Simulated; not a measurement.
# Tl2S (P-3m1): further runs

The runs below take Tl2S through single point, with PBE.

The COD entry that gives the cell may itself be a prediction, so a difference from it is no test against experiment.

All numbers are computed with an electronic-structure code; they aren't measurements. Logs are shortened: lines on timing, memory, paths and dates and some standing lists are left out, and cuts for length are marked.

### Step 1. The structure

Symmetry: P-3m1, No. 164, trigonal system. Conventional cell: a = 4.050 Å, b = 4.050 Å, c = 6.063 Å, α = 90.00°, β = 90.00°, γ = 120.00°. Tl (site symmetry 3m) is surrounded by 3 S at 2.87 Å. S (site symmetry -3m) is surrounded by 6 Tl at 2.87 Å.

The cell comes from a database or a generator and needn't be the stable form of this composition.

### Step 2. Single point, PBE, 26.99 Å³/atom (volume scaled by 0.94)

input.yaml

```yaml
crystal:
  lattice:
    - [3.9673237403, 0.0, 0.0]
    - [-1.9836618701, 3.4358031441, 0.0]
    - [0.0, 0.0, 5.9395571058]
  atoms:
    - { symbol: Tl, position: [0.6666666667, 0.3333333333, 0.2742] }
    - { symbol: Tl, position: [0.3333333333, 0.6666666667, 0.7258] }
    - { symbol: S, position: [0.0, 0.0, 0.0] }
kpoints:
  mp_grid: { grid: [8, 8, 5] }
scf:
  occupations: { method: fermi_dirac, width: 0.05 }
hamiltonian:
  xc: pbe
  pseudopotentials: { kind: all_electron, lapw: { basis_error: 0.001 } }
output:
  forces: true
  stress: true
  eigenvalues: true
```

Potentials or basis: all-electron LAPW, scalar-relativistic.

The run is started by

```bash
$ dft run input.yaml --threads 2 --pin off --max-ram 6144MiB --backend cpu --events-out ev --progress --plain --runs-dir out
```

What it wrote:

```text
Warning: RAYON_NUM_THREADS=2 ignored (pool sized by the plan → 2); use --threads N
LAPW: plane waves up to 7.234 Å⁻¹, error target 1.0e-3 eV per atom; small_component_spin mean_spin; S in spheres of 1.225 Å, 14 of its electrons in bands, Dirac shells []; Tl in spheres of 1.585 Å, 35 of its electrons in bands, Dirac shells [] (how accurate: hamiltonian.pseudopotentials.lapw.basis_error, Limitations)
Engine: dft, aarch64-unknown-linux-gnu
Pseudopotentials: kind: all_electron
Pseudopotential: Tl, LAPW, valence charge 35, lapw/all_electron/scalar/gaussian/Tl, Koelling and Harmon's equation, gaussian nucleus
Pseudopotential: S, LAPW, valence charge 14, lapw/all_electron/scalar/gaussian/S, Koelling and Harmon's equation, gaussian nucleus
Functional definition: PBE
  parameter kappa = 0.804
  parameter beta = 0.06672455060314922
  exchange = pbe_x(kappa = kappa, mu = beta*pi^2/3)
  correlation = pbe_c(beta = beta)
Crystal: 3 atoms, lattice volume = 80.962 Å³
Basis set: ecut = 199.3657574417262 eV, 523 PW (Γ), exchange–correlation at level 2
Bands: 51, of which v1, the nominal top of the filled ones, is band 42 counted from 1 (41 counted from 0)
Symmetry: 12 space group operations
Space group: P-3m1 (ITA 164), of the structure as read, at distance tolerance 4.3e-5 Å
k-points: 40 of 320
Non-local potential: Tl, projectors of the file, none
Non-local potential: S, projectors of the file, none
Initial density: superposition of atomic densities (chi_scale 0.1, normalization cell, long waves kept (reshape's long-wave potential 0.23 eV rms))
Initial wavefunctions: plane waves of lowest kinetic energy (no species holds an atomic orbital)
Functional: x = pbe(κ = 0.804, μ = 0.2195149727645171), c = pbe(β = 0.06672455060314922)
iter 1 solved again at ethr=2.04e-3 eV; its pass at ethr=1.00e-1 eV (dr2=1.72e0 eV) is discarded
SCF iter   1: F=—  HF=-1112416.449458 eV  |F-HF|=—  |Δ(HF+E_count)|=         —  Δρ=2.87e-2  dr2=1.72e0  ethr=2.04e-3  ⟨swp⟩=2.0  Hψ=12627  notcnv=0
preconditioner: auto → Resta (q_TF=auto, 2.745 Å⁻¹)  ε∞=3.5  [insulator: Δε(μ)=0.422 eV  Ē_g=14.670 eV  σ=0.050 eV  W_gap=0.71  n_scr=22 (ndim 8)  ℏωp=23.3 eV  f_vac=0.129  D(μ)=0.19/eV (n_scr^D=0)  ε∞_Penn≈3.5]
iter 2 solved again at ethr=1.46e-4 eV; its pass at ethr=2.04e-3 eV (dr2=1.22e-1 eV) is discarded
SCF iter   2: F=—  HF=-1112415.884463 eV  |F-HF|=—  |Δ(HF+E_count)|=   5.65e-1  Δρ=8.95e-3  dr2=1.22e-1  ethr=1.46e-4  ⟨swp⟩=2.0  Hψ=10688  notcnv=0
SCF iter   3: F=—  HF=-1112415.875973 eV  |F-HF|=—  |Δ(HF+E_count)|=         —  Δρ=5.72e-3  dr2=5.53e-2  ethr=1.45e-4  ⟨swp⟩=2.0  Hψ=5760  notcnv=0
the basis was enlarged: its passes take 510.9 KiB over the memory plan, 2 of 2 planned eigensolver slots
SCF iter   4: F=—  HF=-1112415.882386 eV  |F-HF|=—  |Δ(HF+E_count)|=   6.41e-3  Δρ=1.39e-3  dr2=3.03e-3  ethr=6.59e-5  ⟨swp⟩=2.0  Hψ=6402  notcnv=0
SCF iter   5: F=—  HF=-1112415.880462 eV  |F-HF|=—  |Δ(HF+E_count)|=   1.92e-3  Δρ=5.69e-4  dr2=4.52e-4  ethr=3.60e-6  ⟨swp⟩=2.1  Hψ=6055  notcnv=0
SCF iter   6: F=—  HF=-1112415.880790 eV  |F-HF|=—  |Δ(HF+E_count)|=   3.28e-4  Δρ=2.29e-4  dr2=6.17e-5  ethr=5.38e-7  ⟨swp⟩=3.0  Hψ=6203  notcnv=0
SCF iter   7: F=—  HF=-1112415.880881 eV  |F-HF|=—  |Δ(HF+E_count)|=   9.15e-5  Δρ=1.01e-4  dr2=1.42e-5  ethr=7.35e-8  ⟨swp⟩=3.0  Hψ=6254  notcnv=0
SCF iter   8: F=—  HF=-1112415.880899 eV  |F-HF|=—  |Δ(HF+E_count)|=   1.77e-5  Δρ=2.67e-5  dr2=1.07e-6  ethr=1.69e-8  ⟨swp⟩=3.0  Hψ=6283  notcnv=0
SCF iter   9: F=-1112415.880901 eV  HF=-1112415.880901 eV  |F-HF|=2.93e-8  |Δ(HF+E_count)|=   1.48e-6  Δρ=7.19e-6  dr2=8.29e-8  ethr=1.27e-9  ⟨swp⟩=3.0  Hψ=6278  notcnv=0
SCF 1 converged in 9 iterations: F = -1112415.880901 eV  dr2 = 8.29e-8
SCF converged after 9 iterations
Free energy (F): -1112415.880901 eV
Harris-Foulkes:  -1112415.880901 eV  (|F-HF|=2.93e-8)
Internal energy: -1112415.876570 eV  (E = F + TS)
E sigma→0 (E₀):  -1112415.878735 eV
Entropy (-TS):   -0.004330 eV (-1.443 meV/atom)
Fermi energy:    12.829935 eV
--- Per-component energies (eV) ---
  E_band       = -4977.739121
  E_kinetic    = 1276008.511627
  E_xc         = -21413.549606
  E_electrostatic = -2367010.838591  (all electrons and nuclei)
  E_smearing   = -0.004330  (= −TS)
  E_closure    = 0.000000  (closes the sum)
  E_atoms      = -1112406.586159  (free atoms, spherical and without spin; not in F)
  Σ components = -1112415.880901   (vs F -1112415.880901, Δ=0.00e0)
  Basis errors (estimates in eV, not in F): energy 3.8e-4 per atom: plane waves 3.4e-4 (1.9e-4 summed), levels above the bands 3.3e-79, relativity 9.6e-8, radial functions 3.2e-5, core shells 6.9e-8; eigenvalues (radial functions only) 2.3e-5; not estimated: angular momenta, meshes, grids; target (lapw.basis_error) 1.0e-3; muffin-tin radii S 1.225 Å, Tl 1.585 Å
--- Forces (eV/Å), atoms counted from 1 ---
  atom   1  Tl    -0.00000000     0.00000000     0.48541058
  atom   2  Tl     0.00000000    -0.00000000    -0.48541058
  atom   3  S      0.00000000     0.00000000     0.00000000
  max |Σ_I F_I| component: 2.31e-18 eV/Å
--- Stress (GPa, compression-positive) ---
        6.680840       0.000000      -0.000000
        0.000000       6.680840       0.000000
       -0.000000       0.000000       6.340830
  P = ⅓ Tr σ = 6.5675 GPa (65.675 kbar)
--- Band table (eV; the first three rows and the last of 40) ---
  k-point 0: bands = ["-192.8576", "-137.6344", "-137.6344", "-137.6263", "-113.7874", "-113.7874", "-97.0908", "-97.0908", "-97.0904", "-97.0904", "-97.0842", "-97.0842", "-97.0842", "-97.0842", "-97.0818", "-97.0818", "-97.0818", "-97.0818", "-97.0812", "-97.0812", "-59.0338", "-59.0338", "-59.0331", "-59.0331", "-59.0188", "-59.0162", "-0.9591", "1.2496", "1.2742", "1.2742", "1.2948", "1.2948", "1.4027", "1.4168", "1.4168", "1.5215", "1.5215", "6.0805", "6.1507", "10.8545", "10.8545", "13.5868", "13.5915", "16.7248", "16.7248", "20.2759", "20.2759", "20.6142", "21.1770", "21.4000", "21.7343"]
  k-point 1: bands = ["-192.8576", "-137.6344", "-137.6344", "-137.6263", "-113.7874", "-113.7874", "-97.0908", "-97.0908", "-97.0904", "-97.0904", "-97.0842", "-97.0842", "-97.0842", "-97.0842", "-97.0818", "-97.0818", "-97.0818", "-97.0818", "-97.0812", "-97.0812", "-59.0338", "-59.0338", "-59.0331", "-59.0331", "-59.0187", "-59.0163", "-0.9356", "1.2273", "1.2273", "1.2648", "1.3271", "1.3271", "1.3980", "1.4262", "1.4262", "1.5283", "1.5283", "5.0652", "7.4400", "10.8396", "10.8396", "12.3598", "14.7653", "16.9098", "16.9098", "19.5057", "19.8113", "19.8113", "20.6697", "21.5329", "21.5329"]
  k-point 2: bands = ["-192.8576", "-137.6344", "-137.6344", "-137.6263", "-113.7874", "-113.7874", "-97.0908", "-97.0908", "-97.0904", "-97.0904", "-97.0842", "-97.0842", "-97.0842", "-97.0842", "-97.0818", "-97.0818", "-97.0818", "-97.0818", "-97.0812", "-97.0812", "-59.0337", "-59.0337", "-59.0331", "-59.0331", "-59.0185", "-59.0165", "-0.8966", "1.1963", "1.1963", "1.2969", "1.3175", "1.3175", "1.3848", "1.4752", "1.4752", "1.5227", "1.5227", "4.4724", "8.7318", "10.8158", "10.8158", "11.1723", "15.9801", "17.3324", "17.3324", "17.7152", "19.0357", "19.0357", "20.9356", "21.2775", "21.2775"]
  k-point 39: bands = ["-192.8576", "-137.6344", "-137.6344", "-137.6263", "-113.7874", "-113.7874", "-97.0908", "-97.0908", "-97.0904", "-97.0904", "-97.0842", "-97.0842", "-97.0842", "-97.0842", "-97.0818", "-97.0818", "-97.0818", "-97.0818", "-97.0812", "-97.0812", "-59.0342", "-59.0339", "-59.0338", "-59.0334", "-59.0175", "-59.0173", "-0.5899", "1.2018", "1.2257", "1.2714", "1.3409", "1.4264", "1.4458", "1.4828", "1.5478", "1.5620", "2.3567", "6.2879", "6.9213", "8.8821", "9.4135", "10.3889", "14.8820", "15.4764", "15.9660", "17.3552", "17.8134", "18.6411", "21.1196", "22.0301", "22.8481"]
```

It took 14 s on 2 threads of Arm Neoverse V1, shared host; peak memory 0.43 GiB.

Results:

* Free energy: -1112415.8809 eV
* Pressure: 6.6 GPa
* Largest force: 0.485 eV/Å
* Band gap on the k mesh: none (metal or under the smearing width)

### Step 3. Single point, PBE, 27.56 Å³/atom (volume scaled by 0.96)

input.yaml: that of step 2 with these lines changed.

```diff
@@ -2,5 +2,5 @@
   lattice:
-    - [3.9673237403, 0.0, 0.0]
-    - [-1.9836618701, 3.4358031441, 0.0]
-    - [0.0, 0.0, 5.9395571058]
+    - [3.9952635604, 0.0, 0.0]
+    - [-1.9976317802, 3.4599997381, 0.0]
+    - [0.0, 0.0, 5.9813863509]
   atoms:
```

Potentials or basis: all-electron LAPW, scalar-relativistic.

The run is started by

```bash
$ dft run input.yaml --threads 2 --pin off --max-ram 6144MiB --backend cpu --events-out ev --progress --plain --runs-dir out
```

Wall time 14 s (2 threads of Arm Neoverse V1, shared host); peak memory 0.43 GiB.

The run converged. Its results:

* Free energy: -1112415.9454 eV
* Pressure: 5.5 GPa
* Largest force: 0.372 eV/Å
* Band gap on the k mesh: none (metal or under the smearing width)

### Step 4. Single point, PBE, 28.14 Å³/atom (volume scaled by 0.98)

input.yaml: that of step 3 with these lines changed.

```diff
@@ -2,5 +2,5 @@
   lattice:
-    - [3.9952635604, 0.0, 0.0]
-    - [-1.9976317802, 3.4599997381, 0.0]
-    - [0.0, 0.0, 5.9813863509]
+    - [4.0228179729, 0.0, 0.0]
+    - [-2.0114089865, 3.4838625593, 0.0]
+    - [0.0, 0.0, 6.0226385948]
   atoms:
```

The run is started by

```bash
$ dft run input.yaml --threads 2 --pin off --max-ram 6144MiB --backend cpu --events-out ev --progress --plain --runs-dir out
```

Wall time 16 s (2 threads of Arm Neoverse V1, shared host); peak memory 0.43 GiB.

The run converged. Its results:

```yaml
Free_energy: -1112415.9987 eV
Pressure: 4.5 GPa
Largest_force: 0.263 eV/Å
Band_gap_on_the_k_mesh: none (metal or under the smearing width)
```

### Step 5. Single point, PBE, 28.71 Å³/atom

input.yaml: that of step 4 with these lines changed.

```diff
@@ -2,5 +2,5 @@
   lattice:
-    - [4.0228179729, 0.0, 0.0]
-    - [-2.0114089865, 3.4838625593, 0.0]
-    - [0.0, 0.0, 6.0226385948]
+    - [4.05, 0.0, 0.0]
+    - [-2.025, 3.5074028853, 0.0]
+    - [0.0, 0.0, 6.0633333333]
   atoms:
```

The run is started by

```bash
$ dft run input.yaml --threads 2 --pin off --max-ram 6144MiB --backend cpu --events-out ev --progress --plain --runs-dir out
```

Run time: 16 s. Hardware: 2 threads of Arm Neoverse V1, shared host; peak memory 0.43 GiB.

Results (log left out):

- Free energy: -1112416.0421 eV
- Pressure: 3.6 GPa
- Largest force: 0.158 eV/Å
- Band gap on the k mesh: none (metal or under the smearing width)

### Step 6. Single point, PBE, 29.28 Å³/atom (volume scaled by 1.02)

input.yaml: that of step 5 with these lines changed.

```diff
@@ -2,5 +2,5 @@
   lattice:
-    - [4.05, 0.0, 0.0]
-    - [-2.025, 3.5074028853, 0.0]
-    - [0.0, 0.0, 6.0633333333]
+    - [4.0768219737, 0.0, 0.0]
+    - [-2.0384109869, 3.5306313959, 0.0]
+    - [0.0, 0.0, 6.1034890289]
   atoms:
```

Potentials or basis: all-electron LAPW, scalar-relativistic.

The run is started by

```bash
$ dft run input.yaml --threads 2 --pin off --max-ram 6144MiB --backend cpu --events-out ev --progress --plain --runs-dir out
```

Wall time 16 s (2 threads of Arm Neoverse V1, shared host); peak memory 0.43 GiB.

Results (log left out):

```yaml
Free_energy: -1112416.0765 eV
Pressure: 2.8 GPa
Largest_force: 0.062 eV/Å
Band_gap_on_the_k_mesh: none (metal or under the smearing width)
```

### Step 7. Single point, PBE, 29.86 Å³/atom (volume scaled by 1.04)

input.yaml: that of step 6 with these lines changed.

```diff
@@ -2,5 +2,5 @@
   lattice:
-    - [4.0768219737, 0.0, 0.0]
-    - [-2.0384109869, 3.5306313959, 0.0]
-    - [0.0, 0.0, 6.1034890289]
+    - [4.1032955855, 0.0, 0.0]
+    - [-2.0516477927, 3.5535582162, 0.0]
+    - [0.0, 0.0, 6.1431231851]
   atoms:
```

The run is started by

```bash
$ dft run input.yaml --threads 2 --pin off --max-ram 6144MiB --backend cpu --events-out ev --progress --plain --runs-dir out
```

Run time: 16 s. Hardware: 2 threads of Arm Neoverse V1, shared host; peak memory 0.43 GiB.

Results (log left out):

| Quantity | Value |
| --- | --- |
| Free energy | -1112416.1028 eV |
| Pressure | 2.1 GPa |
| Largest force | 0.025 eV/Å |
| Band gap on the k mesh | none (metal or under the smearing width) |

### Step 8. Single point, PBE, 30.43 Å³/atom (volume scaled by 1.06)

input.yaml: that of step 7 with these lines changed.

```diff
@@ -2,5 +2,5 @@
   lattice:
-    - [4.1032955855, 0.0, 0.0]
-    - [-2.0516477927, 3.5535582162, 0.0]
-    - [0.0, 0.0, 6.1431231851]
+    - [4.1294319308, 0.0, 0.0]
+    - [-2.0647159654, 3.5761929553, 0.0]
+    - [0.0, 0.0, 6.1822524133]
   atoms:
```

The run is started by

```bash
$ dft run input.yaml --threads 2 --pin off --max-ram 6144MiB --backend cpu --events-out ev --progress --plain --runs-dir out
```

It took 16 s on 2 threads of Arm Neoverse V1, shared host; peak memory 0.43 GiB.

The run converged. Its results:

| Property | Result |
| --- | --- |
| Free energy | -1112416.1215 eV |
| Pressure | 1.4 GPa |
| Largest force | 0.105 eV/Å |
| Band gap on the k mesh | none (metal or under the smearing width) |
